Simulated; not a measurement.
# A series in volume per atom on NbN

All results are calculated. Periodic Kohn-Sham DFT of a crystal at fixed atoms; pressure and stress are positive in compression; the energy is the free energy less that of spherical unpolarised free atoms; site moments are those in the method's own spheres, positive along +z.

Cell of the first row (space group P6_3/mmc, No. 194):
```
CELL_PARAMETERS angstrom
2.90640 0.00000 0.00000
-1.45320 2.51700 0.00000
0.00000 0.00000 5.42490
ATOMIC_POSITIONS crystal
Nb 0.33333 0.66667 0.25000
Nb 0.66667 0.33333 0.75000
N 0.00000 0.00000 0.00000
N 0.00000 0.00000 0.50000
```

Settings of every row: method all-electron PAW; functional LDA; relativity scalar; k mesh 13x13x6; filling fermi-dirac; smearing width 0.03 eV; nucleus gaussian.

Atom start moment: 0 on all atoms.

| row | volume per atom (Å³) | pressure (GPa) |
| --- | --- | --- |
| 1 | 9.922 | 13.067 |
| 2 | 10.133 | 4.732 |
| 3 | 10.344 | -2.743 |
| 4 | 10.449 | -6.185 |
| 5 | 10.661 | ? |
| 6 | 10.766 | -15.45 |
| 7 | 10.977 | -20.829 |
| 8 | 11.188 | -25.645 |

Question: what pressure should row 5 give?

Worked fit of pressure. Take u = (V_r/V)^(2/3) − 1 with V_r = 10.449 Å³ an atom, which is twice the finite (Eulerian) strain; such expansions in the strain, on which the Birch-Murnaghan equation of state is built, carry the rest volume and the bulk modulus. The shown rows have u = 0.0351, 0.02068, 0.00676, 0, -0.01973, -0.03233, -0.04453. Least squares give pressure = −6.1745 + 497.602 × u + 1404.81 × u² + 1092 × u³ GPa; a parabola predicts inner rows, each left out in turn, worse (root mean square 0.021 against 0.0095 GPa). The rows lie off it by -0.002, 0.006, 0.003, -0.010, 0.004, 0.002, -0.001 (root mean square 0.0049 GPa). The pressure vanishes at u = 0.0120, or V = 10.26 Å³ an atom, and there the bulk modulus at fixed shape and fractions is B = −V dP/dV = (2/3)(1 + u) dP/du = 359 GPa. Letting shape and atoms relax would as a rule lower it, by much in layered, chain or molecular crystals. The withheld row has u = -0.0133, so the fit gives −6.1745 + 497.602 × (-0.0133) + 1404.81 × (-0.0133)² + 1092 × (-0.0133)³ = -12.547 GPa.

The calculation gave -12.529 GPa. The fit lies 0.018 GPa (0.046 % of the column's range) below it; its largest miss of a shown row is 0.010 GPa.

Timing: 8 timed runs behind this (inputs of 4 atoms) needed 23 to 45 s of wall time each (median 28 s), on one thread of Arm Neoverse V1 or Intel Xeon Platinum 8259CL (Skylake/Cascade Lake). Launch command: `dft run input.yaml --threads 1 --pin off --max-ram 4096MiB --backend cpu --events-out ev --progress --plain --runs-dir out`. The hosts were shared with other jobs. The program was a development build.
